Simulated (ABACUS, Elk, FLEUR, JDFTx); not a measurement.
# 8 crystals, 4 set-ups of PBEsol: the bulk modulus

The same calculation (PBEsol, Γ-centred k mesh with a spacing near 0.25 Å⁻¹, Fermi-Dirac smearing of 0.05 eV, no spin-orbit coupling) was run on each cell with:

- A: FLEUR, all-electron
- B: JDFTx, PseudoDojo-SR-PBEsol-0.4.1-standard with smoothed tails, cutoffs 1034 to 1143 eV
- C: Elk, APW+lo, large basis, all-electron
- D: ABACUS, PseudoDojo NC SR 0.4.1 PBEsol standard, cutoffs 1034 to 1143 eV

Moduli come from Birch-Murnaghan fits over scaled cells with fixed shape and fractions, which off cubic symmetry can lie above the relaxed values. Not every cell is the stable form of its formula. Spin polarisation and spin-orbit coupling are off unless named.

```csv
crystal,A (GPa),B (GPa),C (GPa),D (GPa)
AuIn2 (Fm-3m),61.10,61.31,61.58,61.30
"SbAs (R3m, 2 atoms)",65.93,65.94,66.05,65.97
"As (R-3m, 2 atoms)",76.73,76.68,76.76,76.69
Ag (Fm-3m),120.59,121.30,120.23,120.72
"TiAs (P6_3/mmc, 4 atoms)",129.75,129.58,129.60,129.57
"PtS (P4_2/mmc, 4 atoms)",159.60,159.79,159.61,159.80
AlN (F-43m),200.18,200.76,200.25,200.76
Pt (Fm-3m),287.00,287.22,286.05,287.32
```

Against the mean of the all-electron results, the mean absolute deviation is B 0.21, D 0.15 %. The largest single deviation is +0.74 %, for Ag in B. The figures use the values as printed. The all-electron reference has errors of its own basis, so a deviation may be partly its. Meshes of this size aren't converged for metals, which the comparison doesn't need. The functional is the same throughout, so these differences measure potentials, basis sets and numerical settings.

Wall times, where recorded: PBEsol equation of state in Elk (3 runs, 3 to 4 atoms), 4.4 to 14 min each on 8 threads; PBEsol single point in Elk (5 runs), 87 s to 26 min each on 2 to 4 threads. They ran on various AMD EPYC, Arm Neoverse and Intel Xeon processors. The times give a sense of scale, and aren't a controlled comparison. The hosts were shared, so the times are rough.
